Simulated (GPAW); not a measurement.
# SiC (Moissanite 3C) (F-43m) in GPAW: single point with r2SCAN

Aim: the single point of SiC (Moissanite 3C) with r2SCAN.

Everything below comes from runs of GPAW 26.7.0. Logs are shortened: lines on timing, memory, paths and dates and some standing lists are left out, and cuts for length are marked. The log counts tension as positive stress, the text compression.

**Measured values to compare with.**

From “Insight into the structural, elastic and electronic properties of a new orthorhombic 6O-SiC polytype”, 2020, pmc:7200658, for a bulk crystal of SiC: band gap 2.4 eV (indirect).

The results are compared with them further down.

## (1) The crystal as given

It takes space group F-43m (No. 216, cubic). Conventional cell: a = 4.358 Å, b = 4.358 Å, c = 4.358 Å, α = 90.00°, β = 90.00°, γ = 90.00°. Si (site symmetry -43m) is surrounded by 4 C at 1.89 Å. C (site symmetry -43m) has 4 Si at 1.89 Å as nearest neighbours.

## (2) Single point, r2SCAN

run.py reads:

```python
import spglib
from ase import Atoms
from ase.dft.bandgap import bandgap
from ase.io import read, write
from ase.units import GPa
from gpaw import GPAW, PW

atoms = read('SiC.cif')
cell, positions, numbers = spglib.find_primitive(
    (atoms.cell[:], atoms.get_scaled_positions(), atoms.numbers), symprec=1e-4)
atoms = Atoms(numbers, cell=cell, scaled_positions=positions, pbc=True)

calc = GPAW(mode=PW(600),
            xc='MGGA_X_R2SCAN+MGGA_C_R2SCAN',
            kpts={'size': (8, 8, 8), 'gamma': True},
            occupations={'name': 'fermi-dirac', 'width': 0.05},
            nbands=11,
            convergence={'density': 1e-05, 'energy': 1e-05},
            maxiter=80,
            txt='gpaw.txt')
atoms.calc = calc
energy = atoms.get_potential_energy()
forces = atoms.get_forces()
stress = atoms.get_stress()
calc.write('gs.gpw')
write('result.traj', atoms)
print(f'Energy: {energy:.6f} eV')
print('Forces (eV/A):')
print(forces.round(4))
print('Stress (GPa):', (stress / GPa).round(3))
print('Fermi level:', round(calc.get_fermi_level(), 4), 'eV')
print(f'Gap: {bandgap(calc)[0]:.4f} eV, direct: {bandgap(calc, direct=True)[0]:.4f} eV')
```

SiC.cif reads:

```cif
data_SiC
_cell_length_a 4.35800000
_cell_length_b 4.35800000
_cell_length_c 4.35800000
_cell_angle_alpha 90.00000000
_cell_angle_beta 90.00000000
_cell_angle_gamma 90.00000000
_space_group_name_H-M_alt 'F-43m'
_space_group_name_Hall 'F -4 2 3'
_space_group_IT_number 216
loop_
_space_group_symop_operation_xyz
'x,y,z'
'y,-x,-z'
'-x,-y,z'
'-y,x,-z'
'x,-y,-z'
'y,x,z'
'-x,y,-z'
'-y,-x,z'
'z,x,y'
'-z,y,-x'
'z,-x,-y'
'-z,-y,x'
'-z,x,-y'
'z,y,x'
'-z,-x,y'
'z,-y,-x'
'y,z,x'
'-x,-z,y'
'-y,z,-x'
'x,-z,-y'
'-y,-z,x'
'x,z,y'
'y,-z,-x'
'-x,z,-y'
'x,y+1/2,z+1/2'
'y,-x+1/2,-z+1/2'
'-x,-y+1/2,z+1/2'
'-y,x+1/2,-z+1/2'
'x,-y+1/2,-z+1/2'
'y,x+1/2,z+1/2'
'-x,y+1/2,-z+1/2'
'-y,-x+1/2,z+1/2'
'z,x+1/2,y+1/2'
'-z,y+1/2,-x+1/2'
'z,-x+1/2,-y+1/2'
'-z,-y+1/2,x+1/2'
'-z,x+1/2,-y+1/2'
'z,y+1/2,x+1/2'
'-z,-x+1/2,y+1/2'
'z,-y+1/2,-x+1/2'
'y,z+1/2,x+1/2'
'-x,-z+1/2,y+1/2'
'-y,z+1/2,-x+1/2'
'x,-z+1/2,-y+1/2'
'-y,-z+1/2,x+1/2'
'x,z+1/2,y+1/2'
'y,-z+1/2,-x+1/2'
'-x,z+1/2,-y+1/2'
'x+1/2,y,z+1/2'
'y+1/2,-x,-z+1/2'
'-x+1/2,-y,z+1/2'
'-y+1/2,x,-z+1/2'
'x+1/2,-y,-z+1/2'
'y+1/2,x,z+1/2'
'-x+1/2,y,-z+1/2'
'-y+1/2,-x,z+1/2'
'z+1/2,x,y+1/2'
'-z+1/2,y,-x+1/2'
'z+1/2,-x,-y+1/2'
'-z+1/2,-y,x+1/2'
'-z+1/2,x,-y+1/2'
'z+1/2,y,x+1/2'
'-z+1/2,-x,y+1/2'
'z+1/2,-y,-x+1/2'
'y+1/2,z,x+1/2'
'-x+1/2,-z,y+1/2'
'-y+1/2,z,-x+1/2'
'x+1/2,-z,-y+1/2'
'-y+1/2,-z,x+1/2'
'x+1/2,z,y+1/2'
'y+1/2,-z,-x+1/2'
'-x+1/2,z,-y+1/2'
'x+1/2,y+1/2,z'
'y+1/2,-x+1/2,-z'
'-x+1/2,-y+1/2,z'
'-y+1/2,x+1/2,-z'
'x+1/2,-y+1/2,-z'
'y+1/2,x+1/2,z'
'-x+1/2,y+1/2,-z'
'-y+1/2,-x+1/2,z'
'z+1/2,x+1/2,y'
'-z+1/2,y+1/2,-x'
'z+1/2,-x+1/2,-y'
'-z+1/2,-y+1/2,x'
'-z+1/2,x+1/2,-y'
'z+1/2,y+1/2,x'
'-z+1/2,-x+1/2,y'
'z+1/2,-y+1/2,-x'
'y+1/2,z+1/2,x'
'-x+1/2,-z+1/2,y'
'-y+1/2,z+1/2,-x'
'x+1/2,-z+1/2,-y'
'-y+1/2,-z+1/2,x'
'x+1/2,z+1/2,y'
'y+1/2,-z+1/2,-x'
'-x+1/2,z+1/2,-y'
loop_
_atom_site_label
_atom_site_type_symbol
_atom_site_symmetry_multiplicity
_atom_site_Wyckoff_symbol
_atom_site_fract_x
_atom_site_fract_y
_atom_site_fract_z
_atom_site_occupancy
Si1 Si 4 a 0.0000000000 0.0000000000 0.0000000000 1
C1 C 4 c 0.2500000000 0.2500000000 0.2500000000 1
```

Potentials or basis: GPAW PAW data sets (gpaw-data 1.2.1), pw.

Started as:

```
$ OMP_NUM_THREADS=1 python run.py
```

gpaw.txt:

```text
__  _  _
 | _ |_)|_||  |
 |__||  | ||/\| - 26.7.0

Input parameters:
  mode=PW(ecut=600.0),
  convergence={'density': 1e-05, 'energy': 1e-05},
  kpts=MonkhorstPack(size=(8, 8, 8), gamma=True),
  maxiter=80,
  nbands=11,
  occupations=Occupations(name='fermi-dirac', width=0.05),
  xc=XC(name='MGGA_X_R2SCAN+MGGA_C_R2SCAN')

Diagonalizing LCAO Hamiltonian
Converting LCAO to pw mode

           C
       Si

Atoms  # Å, Bohr magnetons
|   | symbol |        x |        y |        z |    initial magnetic moments |
|---|--------|----------|----------|----------|-----------------------------|
| 0 |     Si | 0.000000 | 0.000000 | 0.000000 | ( 0.0000,  0.0000,  0.0000) |
| 1 |      C | 1.089500 | 1.089500 | 1.089500 | ( 0.0000,  0.0000,  0.0000) |

Unit cell  # Å
| periodic |        x |        y |        z |  lengths |    angles |
|----------|----------|----------|----------|----------|-----------|
|      yes | 0.000000 | 2.179000 | 2.179000 | 3.081571 | 60.000000 |
|      yes | 2.179000 | 0.000000 | 2.179000 | 3.081571 | 60.000000 |
|      yes | 2.179000 | 2.179000 | 0.000000 | 3.081571 | 60.000000 |

Number of symmetries: 24
Symmetry operations  # r_c * U_cc + t_c -> r_c
|    | kind |            matrix            |
|----|------|------------------------------|
|  0 |  E   |  1, 0, 0,  0, 1, 0,  0, 0, 1 |
|  1 |  σ   |  1, 0, 0,  0, 0, 1,  0, 1, 0 |
|  2 |  σ   |  1, 0,-1,  0, 1,-1,  0, 0,-1 |
|  3 |  C3  |  1, 0,-1,  0, 0,-1,  0, 1,-1 |
|  4 |  C3  |  1,-1, 0,  0,-1, 1,  0,-1, 0 |
|  5 |  σ   |  1,-1, 0,  0,-1, 0,  0,-1, 1 |
|  6 |  σ   |  0, 1, 0,  1, 0, 0,  0, 0, 1 |
|  7 |  C3  |  0, 1, 0,  0, 0, 1,  1, 0, 0 |
|  8 |  C2  |  0, 1,-1,  1, 0,-1,  0, 0,-1 |
|  9 |  S4  |  0, 1,-1,  0, 0,-1,  1, 0,-1 |
| 10 |  C3  |  0, 0, 1,  1, 0, 0,  0, 1, 0 |
| 11 |  σ   |  0, 0, 1,  0, 1, 0,  1, 0, 0 |
| 12 |  S4  |  0, 0,-1,  1, 0,-1,  0, 1,-1 |
| 13 |  C3  |  0, 0,-1,  0, 1,-1,  1, 0,-1 |
| 14 |  S4  |  0,-1, 1,  1,-1, 0,  0,-1, 0 |
| 15 |  C2  |  0,-1, 1,  0,-1, 0,  1,-1, 0 |
| 16 |  C3  |  0,-1, 0,  1,-1, 0,  0,-1, 1 |
| 17 |  S4  |  0,-1, 0,  0,-1, 1,  1,-1, 0 |
| 18 |  S4  | -1, 1, 0, -1, 0, 1, -1, 0, 0 |
| 19 |  C3  | -1, 1, 0, -1, 0, 0, -1, 0, 1 |
| 20 |  C3  | -1, 0, 1, -1, 1, 0, -1, 0, 0 |
| 21 |  S4  | -1, 0, 1, -1, 0, 0, -1, 1, 0 |
| 22 |  σ   | -1, 0, 0, -1, 1, 0, -1, 0, 1 |
| 23 |  C2  | -1, 0, 0, -1, 0, 1, -1, 1, 0 |

BZ-sampling:
  Number of BZ points: 512
  Number of IBZ points: 29

  Monkhorst-Pack size: [8, 8, 8]
  Monkhorst-Pack shift: [0.0625, 0.0625, 0.0625]

K-points  # in reciprocal-cell coordinates
|     |                                coordinates |     weight |
|-----|--------------------------------------------|------------|
|   0 | (  0.00000000,   0.00000000,   0.00000000) | 0.00195312 |
|   1 | (  0.12500000,   0.12500000,   0.00000000) | 0.01171875 |
|   2 | (  0.12500000,   0.12500000,   0.12500000) | 0.01562500 |
|   3 | (  0.25000000,   0.12500000,   0.12500000) | 0.02343750 |
|   4 | (  0.25000000,   0.25000000,   0.00000000) | 0.01171875 |
|   5 | (  0.25000000,   0.25000000,   0.12500000) | 0.04687500 |
|   6 | (  0.25000000,   0.25000000,   0.25000000) | 0.01562500 |
|   7 | (  0.37500000,   0.25000000,  -0.37500000) | 0.04687500 |
|   8 | (  0.37500000,   0.25000000,   0.12500000) | 0.04687500 |
|   9 | (  0.37500000,   0.25000000,   0.25000000) | 0.04687500 |
| ... |                                            |            |
|  28 | (  0.50000000,   0.50000000,   0.50000000) | 0.00781250 |

Plane wave coefficients: 701
Cutoff: 600.0 eV

Spin-components: 1 (collinear spins)
Bands:           11
Projectors:      10
Spin-degeneracy: 2
Datatype:        complex128

Density:
  Valence electrons: 8.0
  Components: 1
  Grid points: [18 18 18]
  Charge: 0.0  # |e|

Potential:
  Grid points: [18 18 18]

species:
  Si:
    name:    Silicon
    Z:       14.0
    valence: 4
    core:    10
    charge:  0.0  # [|e|]
    compensation charges:
      type: gauss
      rc: 0.33  # [Å]
      lmax: 2
    cutoffs:
      filter: 1.86  # [Å]
      core: 2.06  # [Å]
    projectors
    | kind |    occ | energy [eV] | rcut [Å] |
    |------|--------|-------------|----------|
    |   3s |  2.000 |     -10.812 |    1.058 |
    |   3p |  2.000 |      -4.081 |    1.058 |
    |    s |        |      16.399 |    1.058 |
    |    p |        |      23.130 |    1.058 |
    |    d |        |       0.000 |    1.058 |

    Using partial waves for Si as LCAO basis

  C:
    name:    Carbon
    Z:       6.0
    valence: 4
    core:    2
    charge:  0.0  # [|e|]
    compensation charges:
      type: gauss
      rc: 0.20  # [Å]
      lmax: 2
    cutoffs:
      filter: 1.14  # [Å]
      core: 1.14  # [Å]
    projectors
    | kind |    occ | energy [eV] | rcut [Å] |
    |------|--------|-------------|----------|
    |   2s |  2.000 |     -13.751 |    0.635 |
    |   2p |  2.000 |      -5.284 |    0.635 |
    |    s |        |      13.461 |    0.635 |
    |    p |        |      21.927 |    0.635 |
    |    d |        |       0.000 |    0.635 |

    Using partial waves for C as LCAO basis

Reference energy: -8913.972366  # eV

eigensolver:
  PPCG
  Converge bands: occupied
  niter=2

density mixing:
  MSR1-Mixer
  Pratt-step length: 0.05
  Maximum mixing coefficient: 0.75
  Old densities: 10
  SVD Regularization: 0.005
  Good broyden scale: 1.0
  Trust region scale: 1.0
  Backstep threshold: 4.0
  History deletion threshold: 6.0
  Fourier metric: weight=20.0, sigma=0.015

occupation numbers:
  Fermi-Dirac:
    width: 0.0500  # eV

poisson solver:
  ecut: 4800.0  # eV

xc functional:
  name: MGGA_X_R2SCAN+MGGA_C_R2SCAN with 2 nearest neighbor stencil

convergence criteria:
- Maximum integral of absolute [dens]ity change: 1e-05 electrons / valence electron
- Maximum [total energy] change in last 3 cyles: 1e-05 eV / valence electron
- Maximum integral of absolute [eigenst]ate change: 4e-08 eV^2 / valence electron
maximum number of iterations: 80

SCF iterations
|iter     | |      energy | eigst |  dens |
|---------|-|-------------|-------|-------|
|iter:   1| |  -21.714636 | -0.11 |       |
|iter:   2| |  -20.068308 | -1.40 | -0.58 |
|iter:   3| |  -19.096281 | -0.93 | -0.62 |
|iter:   4| |  -19.120418 | -2.65 | -1.36 |
|iter:   5| |  -19.125800 | -3.07 | -1.66 |
|iter:   6| |  -19.125901 | -5.14 | -2.57 |
|iter:   7| |  -19.125924 | -5.65 | -3.12 |
|iter:   8| |  -19.125925c| -6.96 | -3.93 |
|iter:   9| |  -19.125925c| -8.28c| -4.59 |
|iter:  10| |  -19.125925c| -9.08c| -5.54c|

Converged in 10 steps
Energy contributions relative to reference atoms: (reference = -8913.972366)

Energy contributions:
  Kinetic:          12.269966
  Coulomb:          -9.746533
  Zero:             -0.031354
  External:          0.000000
  Xc:              -21.618003
  Entropy:          -0.000000
  Spinorbit:         0.000000
  ----------------------------
  Free energy:     -19.125925
  Extrapolated:    -19.125925

dipole moment: (-10.702129, -10.702129, -10.702129)  # |e|*Ang

Fermi level: 9.003
Eigenvalues  # (at kpt = [0.000, 0.000, 0.000])
| band index |      eig [eV] | occ [0-2] |
|------------|---------------|-----------|
|          0 |        -8.058 |     2.000 |
|          1 |         8.124 |     2.000 |
|          2 |         8.124 |     2.000 |
|          3 |         8.124 |     2.000 |
|          4 |        15.023 |     0.000 |
|          5 |        15.988 |     0.000 |
|          6 |        15.988 |     0.000 |
|          7 |        15.988 |     0.000 |
|          8 |        23.307 |     0.000 |
|          9 |        23.307 |     0.000 |
|         10 |        25.900 |     0.000 |

Gap: 1.744 eV
Transition (v -> c):
  (s=0, k=0, n=3, [0.00, 0.00, 0.00]) -> (s=0, k=24, n=4, [0.50, 0.50, 0.00])
Direct/indirect transitions are different
Direct gap: 5.080 eV
Transition at: (s=0, k=24, n=3, [0.50, 0.50, 0.00])

Forces  # eV/Ang
|       x |        y |       z |
|---------|----------|---------|
| 0.00000 | -0.00000 | 0.00000 |  # Si   0
| 0.00000 |  0.00000 | 0.00000 |  # C    1

Stress tensor  # eV/Ang^3
|         x |         y |         z |
|-----------|-----------|-----------|
| -0.007431 |  0.000000 | -0.000000 |
|  0.000000 | -0.007431 | -0.000000 |
| -0.000000 | -0.000000 | -0.007431 |

# Writing to gs.gpw (mode='')
```

Run time: 14 s. Hardware: 1 thread of Arm Neoverse V2, shared host; peak memory 0.18 GiB.

What came out:

- Free energy: -19.1259 eV
- Pressure: 1.2 GPa
- Band gap on the k mesh: 1.74 eV, indirect (least direct gap 5.08 eV)

Levels at points of the mesh, in eV from the valence-band top:
```csv
k point,band 1,band 2,band 3,band 4,band 5,band 6,band 7
"(0.00, 0.00, 0.00)",-16.18,0.00,0.00,0.00,6.90,7.86,7.86
"(0.50, 0.50, 0.00)",-11.09,-8.05,-3.34,-3.34,1.74,4.82,15.16
"(0.50, 0.50, 0.50)",-12.56,-8.82,-1.11,-1.11,6.01,7.76,7.76
```

Caveat: the cutoff is short for stress and forces, so pressures can be off by a GPa or more; the PAW data sets were made with another functional, which shifts forces and pressure a little.

## (3) Against experiment

Step 2. Measured gap of SiC: 2.4 eV (indirect; quoted in “Insight into the structural, elastic and electronic properties of a new orthorhombic 6O-SiC polytype”, 2020, pmc:7200658). This calculation gives 1.74 eV (-0.66 eV). The value is that of r2SCAN on a finite k mesh, which can miss the band edges, without temperature or zero-point motion.
